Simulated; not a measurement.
**Several inputs for RbMnO₄**

Cell: a COD entry.

Space group Pnma (No. 62); a = 9.5411, b = 5.7392, c = 7.6363 Å.

```csv
site,Wyckoff,site symmetry,x,y,z
Rb,4c,.m.,0.3158,0.2500,0.6570
Mn,4c,.m.,0.4410,0.2500,0.1973
O9,4c,.m.,0.5972,0.2500,0.1196
O13,4c,.m.,0.3264,0.2500,0.0447
O17,8d,1,0.4193,0.0232,0.3173
```

One atom of each set is listed.

Reference run. The numbers come from a DFT calculation (PBE, plane waves and PAW, scalar-relativistic, 420 eV cutoff, Γ-centred 3×4×3 k-points, Fermi–Dirac smearing 0.02 eV).

It gives V_zz (10²¹ V/m²) O17 4.73 (η 0.16), Rb 2.30 (η 0.82), Mn -0.86 (η 0.50), among others. Each of these runs changes the input as listed (caps on SCF iterations aside):

A. hamiltonian.hubbard: not typed → {sites: [{species: Mn, l: d, u_eff: 5.0}], double_counting: fll}; total_charge: not typed → 1
B. accuracy: not typed → high; hamiltonian.xc: pbe → rpbe; scf.n_extra_bands: not typed → 4

**Question.** How does each run end, and how far do the gradients move?

**Answer.** 

```
run  O17 V_zz (η)  Rb V_zz (η)   Mn V_zz (η)  largest change of a gradient tensor, all atoms                                                                                                               note
  A   3.61 (0.20)  2.21 (0.79)  -0.89 (0.75)                                            1.51  converged; cell charge +1 on a uniform background; no gap left; odd number of electrons without spin polarisation
  B   4.93 (0.15)  2.30 (0.82)  -0.86 (0.49)                                            0.20                                                                                      converged; another functional
```

Run A moves them most, on O13 (V_zz from 4.25 to 3.24).

Run A changes hamiltonian.hubbard, total_charge together, so the table can't tell their shares apart.

Run B changes accuracy, hamiltonian.xc, scf.n_extra_bands together, so the table can't tell their shares apart.

On the reference run: The largest force is 0.5 eV/Å, so the atoms aren't at the calculated equilibrium and relaxing them would move these values. Without spin–orbit coupling (the program notes it for Rb) the gradients can shift by some per cent, and by up to a factor of two, as the program warns.

Time and hardware: 3 timed runs behind this (inputs of 24 atoms) took 81 s to 2.1 min of wall time each, on one thread of Arm Neoverse V2. Launch command: `dft run input.yaml --threads 1 --pin off --max-ram 3072MiB --backend cpu --events-out ev --progress --plain --runs-dir out`. The hosts were shared, and the program was a development build.
